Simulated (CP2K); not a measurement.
Here is a CP2K 2026.2 calculation.

The input sns_bands.inp:

```
&GLOBAL
  PROJECT sns_bands
  RUN_TYPE ENERGY_FORCE
  PRINT_LEVEL LOW
&END GLOBAL
&FORCE_EVAL
  METHOD QS
  STRESS_TENSOR ANALYTICAL
  &DFT
    BASIS_SET_FILE_NAME BASIS_MOLOPT_UZH
    POTENTIAL_FILE_NAME POTENTIAL_UZH
    &MGRID
      CUTOFF 675
      REL_CUTOFF 60
      NGRIDS 4
    &END MGRID
    &QS
      METHOD GPW
      EPS_DEFAULT 1.0E-9
    &END QS
    &KPOINTS
      SCHEME MONKHORST-PACK 2 5 5
      GAMMA_CENTERED T
      SYMMETRY T
      SYMMETRY_BACKEND SPGLIB
    &END KPOINTS
    &SCF
      SCF_GUESS ATOMIC
      EPS_SCF 1.0E-6
      MAX_SCF 100
      ADDED_MOS 22
      CHOLESKY OFF
      EPS_EIGVAL 1.0E-7
      &DIAGONALIZATION ON
        ALGORITHM STANDARD
      &END DIAGONALIZATION
      &MIXING ON
        METHOD BROYDEN_MIXING
        ALPHA 0.4
        BETA 1.5
        NBUFFER 8
      &END MIXING
      &SMEAR ON
        METHOD FERMI_DIRAC
        ELECTRONIC_TEMPERATURE 580.23
      &END SMEAR
    &END SCF
    &XC
      &XC_FUNCTIONAL
        &GGA_X_PBE_SOL
        &END GGA_X_PBE_SOL
        &GGA_C_PBE_SOL
        &END GGA_C_PBE_SOL
      &END XC_FUNCTIONAL
    &END XC
    &PRINT
      &KPOINTS ON
      &END KPOINTS
      &MULLIKEN ON
      &END MULLIKEN
      &MO ON
        ENERGIES T
        OCCUPATION_NUMBERS T
        &EACH
          QS_SCF 0
        &END EACH
        ADD_LAST NUMERIC
      &END MO
      &BAND_STRUCTURE
        FILE_NAME bands.bs
        ADDED_MOS 2
        &KPOINT_SET
          UNITS B_VECTOR
          NPOINTS 10
          SPECIAL_POINT GAMMA 0.00000000 0.00000000 0.00000000
          SPECIAL_POINT X 0.00000000 0.50000000 0.00000000
          SPECIAL_POINT S 0.00000000 0.50000000 0.50000000
          SPECIAL_POINT Y 0.00000000 0.00000000 0.50000000
          SPECIAL_POINT GAMMA 0.00000000 0.00000000 0.00000000
          SPECIAL_POINT Z 0.50000000 0.00000000 0.00000000
          SPECIAL_POINT U 0.50000000 0.50000000 0.00000000
          SPECIAL_POINT R 0.50000000 0.50000000 0.50000000
          SPECIAL_POINT T 0.50000000 0.00000000 0.50000000
          SPECIAL_POINT Z 0.50000000 0.00000000 0.00000000
        &END KPOINT_SET
        &KPOINT_SET
          UNITS B_VECTOR
          NPOINTS 10
          SPECIAL_POINT Y 0.00000000 0.00000000 0.50000000
          SPECIAL_POINT T 0.50000000 0.00000000 0.50000000
        &END KPOINT_SET
        &KPOINT_SET
          UNITS B_VECTOR
          NPOINTS 10
          SPECIAL_POINT U 0.50000000 0.50000000 0.00000000
          SPECIAL_POINT X 0.00000000 0.50000000 0.00000000
        &END KPOINT_SET
        &KPOINT_SET
          UNITS B_VECTOR
          NPOINTS 10
          SPECIAL_POINT S 0.00000000 0.50000000 0.50000000
          SPECIAL_POINT R 0.50000000 0.50000000 0.50000000
        &END KPOINT_SET
      &END BAND_STRUCTURE
    &END PRINT
  &END DFT
  &SUBSYS
    &CELL
      ABC 11.2000000000 3.9870000000 4.3340000000
      ALPHA_BETA_GAMMA 90.0000000000 90.0000000000 90.0000000000
      PERIODIC XYZ
    &END CELL
    &COORD
      Sn  9.8627200000 2.9902500000 3.8147868000
      Sn  6.9372800000 0.9967500000 1.6477868000
      Sn  4.2627200000 2.9902500000 2.6862132000
      Sn  1.3372800000 0.9967500000 0.5192132000
      S   1.6710400000 2.9902500000 2.2567138000
      S   3.9289600000 0.9967500000 0.0897138000
      S   7.2710400000 2.9902500000 4.2442862000
      S   9.5289600000 0.9967500000 2.0772862000
    &END COORD
    &KIND Sn
      BASIS_SET DZVP-MOLOPT-PBE-GTH-q4
      POTENTIAL GTH-PBE-q4
    &END KIND
    &KIND S
      BASIS_SET DZVP-MOLOPT-PBE-GTH-q6
      POTENTIAL GTH-PBE-q6
    &END KIND
    &PRINT
      &ATOMIC_COORDINATES ON
      &END ATOMIC_COORDINATES
      &CELL ON
      &END CELL
      &SYMMETRY ON
      &END SYMMETRY
    &END PRINT
  &END SUBSYS
  &PRINT
    &FORCES ON
    &END FORCES
    &STRESS_TENSOR ON
    &END STRESS_TENSOR
  &END PRINT
&END FORCE_EVAL
```

Potentials or basis: POTENTIAL_UZH Sn GTH-PBE-q4, S GTH-PBE-q6; DZVP-MOLOPT-PBE-GTH basis.

Run with:

```sh
$ OMP_NUM_THREADS=1 cp2k.psmp -i sns_bands.inp -o sns_bands.out
```

(1) Predict the band gap along the path.

(2) Predict the pressure.

(3) What does it give for the largest force?

Answers

(1) 0.70 eV, indirect (least direct gap 0.78 eV).

(2) 2.2 GPa.

(3) 0.382 eV/Å.

Caveat: the potentials were made for another functional, which shifts forces and pressure; spin-orbit coupling is left out, which moves the levels of the heavy elements; the mesh misses the band edges, which the band path finds closer together; the basis of atomic orbitals isn't converged, which shifts pressures, moduli and gaps.

**Experimental background.**

“Linear dichroism of the optical properties of SnS and SnSe van der Waals crystals”, 2024, arxiv:2409.17412 reports, for a bulk crystal of SnS at 300 K: band gap 1.09 eV (indirect).

Measured gap of SnS: 1.09 eV (indirect; 300 K; “Linear dichroism of the optical properties of SnS and SnSe van der Waals crystals”, 2024, arxiv:2409.17412). This calculation gives 0.70 eV (-0.39 eV). 2 values of this kind are on record (1.09 to 1.16 eV); this one was drawn at random. Spin-orbit coupling on Sn is left out. The value is that of PBEsol in an atomic basis (POTENTIAL_UZH Sn GTH-PBE-q4, S GTH-PBE-q6; DZVP-MOLOPT-PBE-GTH basis), whose error adds to the functional's,, without temperature or zero-point motion. Semilocal functionals fall short of measured gaps as a rule.

Cost: the PBEsol band structure behind this (8 atoms in its input) took 30 s of wall time on one thread of Arm Neoverse V1. The host was shared with other jobs, which can slow a run.
